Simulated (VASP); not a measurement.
# AlAs: electron localisation function

AlAs, F-43m (no. 216), 2 atoms in the cell. PBE, electron localisation function; PAW potentials As, Al (PBE set).

## Input

INCAR:
```
ALGO     = Normal         # electronic algorithm
EDIFF    = 1E-7           # SCF threshold, eV
ENCUT    = 750            # plane-wave cutoff, eV
GGA      = PE             # functional
ISMEAR   = 0              # smearing method
LASPH    = True           # aspherical terms in the spheres
LCHARG   = False          # write CHGCAR
LELF     = True           # ELF
LREAL    = False          # projectors in reciprocal space
LWAVE    = False          # write WAVECAR
NBANDS   = 11             # bands
NELM     = 120            # most SCF steps
NPAR     = 1            
PREC     = Accurate       # precision mode
SIGMA    = 0.02           # smearing width, eV
```

KPOINTS:
```
Automatic mesh
0
Gamma
  12 12 12
  0 0 0
```

POSCAR:
```
AlAs
1.0
    0.0000000000      2.8304000000      2.8304000000
    2.8304000000      0.0000000000      2.8304000000
    2.8304000000      2.8304000000      0.0000000000
As Al
1 1
Direct
    0.7500000000      0.7500000000      0.7500000000
    0.0000000000      0.0000000000      0.0000000000
```

Commands:
```
cat potpaw_PBE.64/As/POTCAR potpaw_PBE.64/Al/POTCAR > POTCAR
mpirun -np 2 vasp_std > vasp.out
```

## Result

- Largest ELF farther than 0.7 Å from a nucleus: 0.928

ELF midway between the nearest atoms of each pair of elements:

| Atoms | Distance (Å) | ELF |
|---|---|---|
| As-Al | 2.451 | 0.927 |

ELF along the shortest bond, outside the cores:

| Distance from the first atom (Å) | ELF |
|---|---|
| 0.74 | 0.868 |
| 0.86 | 0.899 |
| 0.98 | 0.915 |
| 1.10 | 0.925 |
| 1.23 | 0.927 |
| 1.35 | 0.928 |
| 1.47 | 0.919 |
| 1.59 | 0.899 |
| 1.72 | 0.848 |

VASP 6.6.1 took 19 s on 2 cores (Intel Xeon Platinum 8375C @ 2.90GHz (Ice Lake)), a shared host.
